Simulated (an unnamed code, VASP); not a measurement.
ScAl in VASP and in the unnamed code

Contents of INCAR:

```
SYSTEM = ScAl
PREC     = Accurate       ! precision mode
ENCUT    = 520            ! plane-wave cutoff, eV
EDIFF    = 1E-7           ! SCF threshold, eV
ISMEAR   = -1             ! smearing method
SIGMA    = 0.05           ! smearing width, eV
LREAL    = .FALSE.        ! projectors in reciprocal space
LASPH    = .TRUE.         ! aspherical terms in the spheres
NELM     = 100            ! most SCF steps
ALGO     = Normal         ! electronic algorithm
ISIF     = 2              ! what is computed and relaxed
LWAVE    = .FALSE.        ! write WAVECAR
LCHARG   = .FALSE.        ! write CHGCAR
GGA      = PE             ! functional
NBANDS   = 14             ! bands
```

KPOINTS

```
regular mesh
0
G
  8 8 8
  0 0 0
```

File POSCAR:

```
ScAl
1.0
    3.3926698123      0.0000000000      0.0000000000
    0.0000000000      3.3926698123      0.0000000000
    0.0000000000      0.0000000000      3.3926698123
Sc Al
1 1
Direct
    0.5000000000      0.5000000000      0.5000000000
    0.0000000000      0.0000000000      0.0000000000
```

input.yaml

```yaml
crystal:
  lattice:
    - [3.3926698123, 0.0, 0.0]
    - [0.0, 3.3926698123, 0.0]
    - [0.0, 0.0, 3.3926698123]
  atoms:
    - { symbol: Sc, position: [0.5, 0.5, 0.5] }
    - { symbol: Al, position: [0.0, 0.0, 0.0] }
hamiltonian:
  xc: pbe
  pseudopotentials: { kind: paw }
kpoints:
  mp_grid: { grid: [8, 8, 8] }
scf:
  occupations: { method: fermi_dirac, width: 0.05 }
output:
  forces: true
  stress: true
  eigenvalues: true
  write_density: true
  write_potential: true
  elf: true
  volumetric_format: npy
```

Change from the starting cell: volume scaled by 1.02.

Alike in both runs: task single point; functional PBE; k mesh 8 × 8 × 8; occupations fermi-dirac, width 0.05 eV; no spin polarisation.

|  | VASP | unnamed code |
| --- | --- | --- |
| version | VASP 6.6.1 | unnamed code |
| potentials or method | VASP PAW PBE potentials, release 64 (Sc_sv, Al) | unnamed-code PAW |
| plane-wave cutoff (eV) | 520 | 420 |
| valence electrons in the cell | 14 | 14 |

```csv
,VASP,unnamed code,unnamed code less VASP
gap on the k mesh at the Fermi level (eV),none,none,-
pressure (GPa),-0.9,-0.9,-0.07
```

A gap of «none» marks a metal or a gap that the smearing closes.

Time and hardware:

- unnamed code: 1.3 s of wall time on 2 threads of an Intel Xeon Platinum 8375C (Ice Lake), started by `dft run input.yaml --threads 2 --pin off --max-ram 5120MiB --backend cpu --events-out ev --progress --plain --runs-dir out`.

Each run was timed once on a shared host, so it is rough. A run may also have computed things that aren't shown. The unnamed code was a development build. These times show the scale of the cost.
